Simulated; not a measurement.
**Could Ti$_{3}$AlC$_{2}$ exist in this structure?**

Plane-wave DFT with scalar-relativistic PAW potentials. The crystal relaxes under PBE to P6_3/mmc with a = 3.079 Å, c = 18.661 Å, 12.76 Å³/atom. No spin polarisation.

```cif
data_structure
_symmetry_space_group_name_H-M 'P 1'
_symmetry_Int_Tables_number 1
_cell_length_a 3.0786
_cell_length_b 3.0786
_cell_length_c 18.6609
_cell_angle_alpha 90.000
_cell_angle_beta 90.000
_cell_angle_gamma 120.000
_cell_volume 153.17
loop_
_atom_site_label
_atom_site_type_symbol
_atom_site_fract_x
_atom_site_fract_y
_atom_site_fract_z
_atom_site_occupancy
Ti1 Ti 0.00000 0.00000 0.00000 1
Ti2 Ti 0.00000 0.00000 0.50000 1
Ti3 Ti 0.33333 0.66667 0.12685 1
Ti4 Ti 0.66667 0.33333 0.62685 1
Ti5 Ti 0.33333 0.66667 0.37315 1
Ti6 Ti 0.66667 0.33333 0.87315 1
Al1 Al 0.00000 0.00000 0.25000 1
Al2 Al 0.00000 0.00000 0.75000 1
C1 C 0.33333 0.66667 0.56931 1
C2 C 0.66667 0.33333 0.06931 1
C3 C 0.33333 0.66667 0.93069 1
C4 C 0.66667 0.33333 0.43069 1
```

**Question.** Test it against the elements, against displacements at the zone centre and against strain.

**Answer.**
- Energy over the elements: -0.779 eV/atom (PBE, standard states in the same functional, gases uncorrected)
- Optical modes at Γ: all 33 real, 76 to 683 cm⁻¹ (LDA, no gap at this level, so no LO-TO term)
- Least eigenvalue of the elastic tensor: 132 GPa (LDA, smearing 0.15 eV on a cell relaxed with it; where the run has no gap this value hangs on mesh and smearing)

It passes all three tests. So it is a local minimum against everything tried and bound against the elements. Modes at other wave vectors, other structures and decomposition into other compounds weren't tested here. The modes and the tensor belong to cells relaxed at their own level (12.14 Å³/atom for the tensor), not to the cell shown; modes and shear constants soften as a cell grows, so the larger cell shown may fail a test that the smaller one passes.

Time and hardware: 9 timed runs behind this took 0.36 s to 11 min of wall time each (median 5.6 s), on 1 to 4 threads of Intel Xeon at 2.5 GHz (Skylake/Cascade Lake) or virtual AMD Turin (Zen 5), where recorded. Among them: PBE cell relaxation (12 atoms), 3.1 min on 4 threads; LDA phonon run, 4 min on 4 threads; LDA elastic-constant run (12 atoms), 11 min on 4 threads. Launch command of the longest: `dft run input.yaml --threads 4 --pin off --max-ram 12288MiB --backend cpu --events-out ev --progress --plain --runs-dir out`. This isn't a like-for-like benchmark. Some hosts were shared with other jobs. The program was a development build.
